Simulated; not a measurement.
# AlIr: straining the crystal, equal strain of all cell vectors

The task here is to estimate one member of a computed series from the others.

Computed with an electronic-structure code (DFT PBE, scalar-relativistic, plane waves, PAW, unless a step's input says otherwise).

2 further runs of the same task are left out: 2 set aside as unsound or not needed.

**Starting point**

The structure is cubic, space group Pm-3m (No. 221). The conventional cell has a = 3.016 Å, b = 3.016 Å, c = 3.016 Å, α = 90.00°, β = 90.00°, γ = 90.00°. Al (site symmetry m-3m) has 8 Ir at 2.61 Å as nearest neighbours. Around Ir (site symmetry m-3m) lie 8 Al at 2.61 Å.

Structure file:

```xyz
2
Lattice="3.0157 0.0000 0.0000 0.0000 3.0157 0.0000 0.0000 0.0000 3.0157" Properties=species:S:1:pos:R:3 pbc="T T T"
Al    0.0000    0.0000    0.0000
Ir    1.5078    1.5078    1.5078
```

It goes back to an entry of the Materials Project, which need not be the stable form.

It is the result of an earlier relaxation at this level (volume 13.71 Å³/atom; gap on the mesh: none (metal)).

The unstrained cell was computed beforehand with the same settings: E(σ→0) = -12474.6659 eV for 2 atoms, gap none (metal).

The first run:

input.yaml reads:

```yaml
crystal:
  lattice:
    - [2.9553445081, 0.0, 0.0]
    - [0.0, 2.9553445081, 0.0]
    - [0.0, 0.0, 2.9553445081]
  atoms:
    - { symbol: Al, position: [0.0, 0.0, 0.0] }
    - { symbol: Ir, position: [0.5, 0.5, 0.5] }
basis:
  ecutwfc: 420
kpoints:
  mp_grid: { grid: [14, 14, 14] }
hamiltonian:
  xc: pbe
scf:
  occupations: { method: gaussian, width: 0.1 }
output:
  forces: true
  stress: true
  eigenvalues: true
```

Steps of the session up to this table: At -2.0 %; The cell strained by +2.0 %; The cell strained by -4.0 %; The cell strained by +4.0 %; At -6.0 %; The cell strained by +6.0 %.

One table of the session follows, with a row left open; its other results are not shown here.

Lengths are those of the vectors of the cell that was run; stresses in GPa:

| strain (%) | ΔE (meV/atom) | a (Å) | b (Å) | c (Å) |
| --- | --- | --- | --- | --- |
| -6.0 | 396.8 | 2.835 | 2.835 | 2.835 |
| -4.0 | 163.8 | 2.895 | 2.895 | 2.895 |
| -2.0 | ? | ? | ? | ? |
| +0.0 | 0.0 | 3.016 | 3.016 | 3.016 |
| +2.0 | 33.1 | 3.076 | 3.076 | 3.076 |
| +4.0 | 123.2 | 3.136 | 3.136 | 3.136 |
| +6.0 | 258.4 | 3.197 | 3.197 | 3.197 |

Estimate the missing values for strain (%) = -2.0.

Worked estimate for «ΔE (meV/atom)». A straight line through the neighbours (-4.0, 163.8) and (0.0, 0.0) gives 163.8 + (0.0 − 163.8) × (-2.0 + 4.0) / (0.0 + 4.0) = 81.9; a parabola fitted to 4 rows on both sides gives 37.6.

As computed: ΔE (meV/atom): 38.0; a (Å): 2.955; b (Å): 2.955; c (Å): 2.955. In «ΔE (meV/atom)» the line misses by +43.9 and the parabola by -0.4.

ΔE is over the unstrained cell. Stress in GPa, positive in compression, on the Cartesian axes of the input. 

Wall-clock times with 2 atoms in the input: PBE single point (7 runs), 1.2 to 2.6 s each on one thread (processor not recorded); PBE cell relaxation, 6 s on 2 threads of Intel Xeon Platinum 8559C (Emerald Rapids). Launch command of the longest: `dft run input.yaml --threads 2 --pin off --max-ram 5120MiB --backend cpu --events-out ev --progress --plain --runs-dir out`. This isn't a like-for-like benchmark. Some hosts were shared, so the times are rough. The program was a development build.
